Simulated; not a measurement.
# CoO (P3m1): settings compared, part 3 of 3

### 11 Band structure, r2SCAN, collinear spin, ferromagnetic start

input.yaml

```yaml
crystal:
  lattice:
    - [3.1976457435, 0.0, 0.0]
    - [-1.5988228718, 2.7692424462, 0.0]
    - [0.0, 0.0, 5.22870971]
  atoms:
    - { symbol: Co, position: [0.3333333333, 0.6666666667, 0.50336241], spin: 2.0 }
    - { symbol: Co, position: [0.0, 0.0, 0.00347414], spin: 2.0 }
    - { symbol: O, position: [0.3333333333, 0.6666666667, 0.8715556] }
    - { symbol: O, position: [0.0, 0.0, 0.37160885] }
hamiltonian:
  xc: r2scan
  pseudopotentials: { kind: paw }
magnetization:
  spin_polarized: true
kpoints:
  mp_grid: { grid: [10, 10, 5] }
  band_path:
    path:
      - [[0.0, 0.0, 0.0], [0.5, 0.0, 0.0], [0.3333333333, 0.3333333333, 0.0], [0.0, 0.0, 0.0], [0.0, 0.0, 0.5], [0.5, 0.0, 0.5], [0.3333333333, 0.3333333333, 0.5], [0.0, 0.0, 0.5]]
      - [[0.5, 0.0, 0.5], [0.5, 0.0, 0.0]]
      - [[0.3333333333, 0.3333333333, 0.0], [0.3333333333, 0.3333333333, 0.5]]
    npoints: 14
scf:
  occupations: { method: fermi_dirac, width: 0.05 }
  n_extra_bands: 10
output:
  forces: true
  stress: true
  eigenvalues: true
  fatbands: false
```

Potentials or basis: built-in PAW.

Command:

```bash
dft run input.yaml --threads 2 --pin off --max-ram 5632MiB --backend cpu --events-out ev --progress --plain --runs-dir out
```

Standard output:

```text
Warning: RAYON_NUM_THREADS=2 ignored (pool sized by the plan → 2); use --threads N
scf.n_extra_bands = 10 over 23 filled bands (N_el = 46.0): the run solves 33 bands
Engine: dft, aarch64-unknown-linux-gnu
Pseudopotentials: kind: paw
Pseudopotential: Co, paw, valence charge 17, recommended cutoff 500 eV (meta_gga), Co.paw
Pseudopotential: O, paw, valence charge 6, recommended cutoff 500 eV (meta_gga), O.paw
Functional definition: r2SCAN
  parameter k0 = 0.174
  parameter k1 = 0.065
  parameter a1 = 4.9479
  exchange = r2scan_x(k0 = k0, k1 = k1, a1 = a1)
  correlation = r2scan_c
Crystal: 4 atoms, lattice volume = 46.301 Å³
Basis set: ecut = 500 eV, 1165 PW (Γ), exchange–correlation on 96×96×160 points (64 copies of the dense FFT grid, shifted against one another)
Bands: 33, of which v1, the nominal top of the filled ones, is band 23 counted from 1 (22 counted from 0)
Symmetry: 6 space group operations
Space group: P3m1 (ITA 156), of the structure as read, at distance tolerance 3.6e-5 Å
Magnetic group: BNS 156.49 (UNI 1279), of the structure as read, at distance tolerance 3.6e-5 Å
k-points: 58 of 500 (time reversal used)
Non-local potential: Co, projectors of the file, l = 0: 3, l = 1: 2, l = 2: 3, l = 3: 1
Non-local potential: O, projectors of the file, l = 0: 2, l = 1: 2, l = 2: 1
PAW form: soft (Blöchl's): semilocal exchange-correlation on the pseudo side does not see the compensation charge
PAW frozen core: Co, regenerated for the run's functional (the file was generated under x = pbe(κ = 0.804, μ = 0.2195149727645171), c = pbe(β = 0.06672455060314922))
PAW frozen core: O, regenerated for the run's functional (the file was generated under x = pbe(κ = 0.804, μ = 0.2195149727645171), c = pbe(β = 0.06672455060314922))
PAW one-centre angular grid: Co, 590 points (default); XC on 160 Gauss nodes
PAW one-centre angular grid: O, 302 points (default); XC on 160 Gauss nodes
Initial density: superposition of atomic densities (chi_scale 0.1, normalization cell, long waves kept (reshape's long-wave potential 0.00 eV rms))
Starting moments: Σ|m| = 4 μB on 2 of 4 sites
Initial wavefunctions: pseudopotential atomic-orbital guess
Functional: x = r2scan, c = r2scan; τ floored in thin density (d = 2e-4 eV/Å³)
SCF iter   1: F=—  HF=-11396.020669 eV  |F-HF|=—  |Δ(HF+E_count)|=         —  Δρ=1.31e-1 (↑1.31e-1 ↓6.20e-2)  dr2=9.02e0  dr2_τ=3.32e-2  dr2_m=1.55e0  M=5.104 μB ∫|m|=5.104 μB  β_m=1.00  ethr=3.10e-3  ⟨swp⟩=5.6  Hψ=14480  notcnv=0  defer=7
Mixer restart at iter 1: flushing history
[... 39 lines left out ...]
Spin contamination: 2.8597 ħ² per cell (⟨S²⟩ above its minimum at these occupations)
Per-site moments (μB) at R_I (Å): [(2.332887235985948, 0.7941348144299109), (-2.332668410132738, 0.7940086822655766), (-0.12980629847772537, 0.7941348144299109), (0.12974512416565184, 0.7940086822655766)]
Free energy (F): -11399.417121 eV
Harris-Foulkes:  -11399.417121 eV  (|F-HF|=2.29e-9)
Internal energy: -11399.417106 eV  (E = F + TS)
E sigma→0 (E₀):  -11399.417114 eV
Entropy (-TS):   -0.000015 eV (-0.004 meV/atom)
Fermi energy:    11.149561 eV
--- Per-component energies (eV) ---
  E_band       = -794.961653
  E_kinetic    = 1240.865675
  E_local      = -7813.653035  (includes V_loc(G=0)·N_el)
  E_nonlocal   = 1032.724752
  E_hartree    = 3231.419666
  E_xc         = -454.118836
  E_vxc        = -658.473264  (∫ρ·V_xc dr)
  E_paw        = -3377.686385  (= ΣΔE_a)
  E_vpaw       = -1100.883079  (= ΣTr[D̂ρ^β])
  E_aug_tail   = 0.002151  (compensation charges beyond the density's cutoff)
  E_vtau       = 41.623366  (kinetic-family band-sum trace: ∫τ·v_τ [+ j·A + Jᵃ·Aᵃ] dr)
  E_ewald      = -5258.316798
  E_core_change = -0.654294  (= ΣΔE_core)
  E_smearing   = -0.000015  (= −TS)
  E_closure    = -0.000000  (closes the sum)
  Σ components = -11399.417121   (vs F -11399.417121, Δ=0.00e0)
--- Forces (eV/Å), atoms counted from 1 ---
  atom   1  Co     0.00000000    -0.00000000    -0.00019104
  atom   2  Co     0.00000000     0.00000000    -0.00919815
  atom   3  O     -0.00000000     0.00000000     0.00561617
  atom   4  O      0.00000000     0.00000000     0.00363927
  max |Σ_I F_I| component: 1.34e-4 eV/Å
--- Stress (GPa, compression-positive) ---
        0.516366      -0.000000       0.000000
       -0.000000       0.516366       0.000000
        0.000000       0.000000       0.510428
  P = ⅓ Tr σ = 0.5144 GPa (5.144 kbar)
--- Band table (eV; the first three rows and the last of 116) ---
  k-point 0 ↑: bands = ["-89.7276", "-85.5414", "-51.6890", "-51.5017", "-51.5017", "-47.5686", "-47.4946", "-47.4946", "-9.9934", "-9.2999", "3.8359", "4.6455", "4.6455", "4.8787", "6.0038", "6.0038", "8.4210", "8.4210", "9.0061", "9.5912", "9.5912", "10.5686", "10.5686", "11.4240", "13.4192", "14.0504", "14.0504", "16.9415", "18.7692", "25.1893", "25.1893", "25.5548", "26.5761"]
  k-point 1 ↑: bands = ["-89.7276", "-85.5414", "-51.6890", "-51.5017", "-51.5017", "-47.5686", "-47.4946", "-47.4946", "-9.9398", "-9.3560", "3.8344", "4.6429", "4.6429", "4.7705", "5.9870", "5.9870", "8.4566", "8.4566", "9.0317", "9.5884", "9.5884", "10.5849", "10.5849", "11.8558", "13.4536", "14.0175", "14.0175", "16.1695", "19.5203", "24.3814", "25.1541", "25.1541", "26.2555"]
  k-point 2 ↑: bands = ["-89.7276", "-85.5414", "-51.6890", "-51.5017", "-51.5017", "-47.5687", "-47.4946", "-47.4946", "-9.8189", "-9.4812", "3.8598", "4.5680", "4.6387", "4.6387", "5.9602", "5.9602", "8.5166", "8.5166", "9.1159", "9.5778", "9.5778", "10.6157", "10.6157", "12.6455", "13.6724", "13.9627", "13.9627", "14.9560", "20.8409", "22.5124", "25.1523", "25.1523", "25.7783"]
  k-point 57 ↓: bands = ["-89.7264", "-85.5402", "-51.6879", "-51.5129", "-51.5094", "-47.5663", "-47.5101", "-47.5052", "-9.3451", "-9.0516", "4.2192", "4.3546", "4.5700", "4.9941", "5.4522", "5.9449", "7.4233", "8.1469", "8.7543", "9.0473", "9.2679", "10.3271", "10.3854", "11.7635", "12.8330", "13.1296", "18.0095", "18.8329", "19.6865", "19.9846", "20.8733", "21.7657", "25.3225"]
```

It took 88 s on 2 threads of Arm Neoverse V1, shared host; peak memory 0.57 GiB.

Results:

- Free energy: -11399.4171 eV
- Pressure: 0.5 GPa
- Band gap on the k mesh: 0.72 eV, indirect (least direct gap 0.86 eV)
- Band gap along the path: 0.69 eV, indirect (least direct gap 0.86 eV)
- Net moment: 0.00 μB per cell
- Absolute moment: 5.50 μB per cell
- Site moments: Co +2.33, -2.33; O -0.13, +0.13 μB

Levels at the corners of the path, in eV from the valence-band top:
Spin up:
```csv
point,band 21,band 22,band 23,band 24,band 25,band 26
Γ,-1.14,-0.16,-0.16,0.69,2.69,3.32
M,-1.57,-0.40,-0.03,1.22,1.91,2.61
K,-1.59,-0.37,0.00,1.08,1.77,2.33
Γ,-1.14,-0.16,-0.16,0.69,2.69,3.32
A,-1.16,-0.11,-0.11,2.06,3.11,3.22
L,-1.47,-0.39,-0.37,1.32,2.17,2.54
H,-1.52,-0.41,-0.40,0.99,2.13,2.39
A,-1.16,-0.11,-0.11,2.06,3.11,3.22
L,-1.47,-0.39,-0.37,1.32,2.17,2.54
M,-1.57,-0.40,-0.03,1.22,1.91,2.61
K,-1.59,-0.37,0.00,1.08,1.77,2.33
H,-1.52,-0.41,-0.40,0.99,2.13,2.39
```
Spin down:
| point | band 19 | band 20 | band 21 | band 22 | band 23 | band 24 | band 25 | band 26 | band 27 | band 28 |
| --- | --- | --- | --- | --- | --- | --- | --- | --- | --- | --- |
| Γ | -1.72 | -1.14 | -1.14 | -0.16 | -0.16 | 0.69 | 2.69 | 3.32 | 3.32 | 6.21 |
| M | -2.23 | -1.85 | -1.57 | -0.40 | -0.03 | 1.22 | 1.91 | 2.61 | 6.47 | 6.73 |
| K | -2.64 | -1.66 | -1.59 | -0.37 | 0.00 | 1.08 | 1.77 | 2.33 | 7.54 | 8.34 |
| Γ | -1.72 | -1.14 | -1.14 | -0.16 | -0.16 | 0.69 | 2.69 | 3.32 | 3.32 | 6.21 |
| A | -1.60 | -1.16 | -1.16 | -0.11 | -0.11 | 2.06 | 3.11 | 3.22 | 3.22 | 3.89 |
| L | -2.08 | -1.53 | -1.47 | -0.39 | -0.37 | 1.32 | 2.17 | 2.54 | 5.95 | 6.61 |
| H | -1.85 | -1.63 | -1.52 | -0.41 | -0.40 | 0.99 | 2.13 | 2.39 | 7.53 | 8.69 |
| A | -1.60 | -1.16 | -1.16 | -0.11 | -0.11 | 2.06 | 3.11 | 3.22 | 3.22 | 3.89 |
| L | -2.08 | -1.53 | -1.47 | -0.39 | -0.37 | 1.32 | 2.17 | 2.54 | 5.95 | 6.61 |
| M | -2.23 | -1.85 | -1.57 | -0.40 | -0.03 | 1.22 | 1.91 | 2.61 | 6.47 | 6.73 |
| K | -2.64 | -1.66 | -1.59 | -0.37 | 0.00 | 1.08 | 1.77 | 2.33 | 7.54 | 8.34 |
| H | -1.85 | -1.63 | -1.52 | -0.41 | -0.40 | 0.99 | 2.13 | 2.39 | 7.53 | 8.69 |

Caveat: the magnetic or orbital state may not be the lowest; the PAW data sets come from PBE, with cores solved anew for the run's functional, which leaves a small shift of forces and pressure; the starting moments weren't kept. r2SCAN opens gaps a little over a GGA but as a rule still falls short of measured ones.

### 12 Summary

```tsv
task	level	cutoff (eV)	points for each segment of the path	gap on the mesh (eV)	pressure (GPa)	moment (μB)
band structure	LDA	420	14	none	-18.0	0.00
equation of state	LDA	420	-	-	-	-
band structure	r2SCAN	500	14	0.72	0.5	0.00
```

Alike in all rows: potentials or basis built-in PAW; spin collinear, ferromagnetic start; cell as given; k mesh 10 × 10 × 5; smearing fermi-dirac 0.05 eV.

Caveats: the PAW data sets come from PBE, with cores solved anew for the run's functional, which leaves a small shift of forces and pressure (some runs); the starting moments weren't kept (some runs); semilocal functionals often make such compounds metallic where correlation or magnetic order opens a gap, which also shifts bond lengths (some runs); the minimum lies near or beyond the end of the volumes run (some runs); the magnetic or orbital state may not be the lowest (some runs).

Absolute energies hang on the potentials; compare differences alone.
